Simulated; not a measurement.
The system is Sb.

```xyz
1
Lattice="-1.8713 1.8713 1.8713 1.8713 -1.8713 1.8713 1.8713 1.8713 -1.8713" Properties=species:S:1:pos:R:3 pbc="T T T"
Sb    0.0000    0.0000    0.0000
```

This isn't the form of Sb at room conditions, which is rhombohedral.

Base run:

- Program: an electronic-structure code
- Functional: PBEsol
- Potentials or basis: all-electron LAPW, scalar-relativistic
- Cutoff: 172 eV
- Density cutoff: 687 eV
- Basis error allowed: 0.001 eV/atom
- k mesh: 10 × 10 × 10
- Occupations: fermi-dirac, width 0.05 eV
- Spin: no spin polarisation

Its results: pressure 0.0 GPa.

**Question.** The run is repeated on the same cell with these changes: functional from PBEsol to r2SCAN. What comes out?

**Answer.** Pressure 2.5 GPa.

Not every run made on this cell is shown here.

Wall-clock times: PBEsol single point, 3.1 s; r2SCAN band structure, 5.4 s. They ran on one thread of Arm Neoverse V2. This isn't a like-for-like benchmark. The hosts were shared, so the times are rough. The program was a development build.
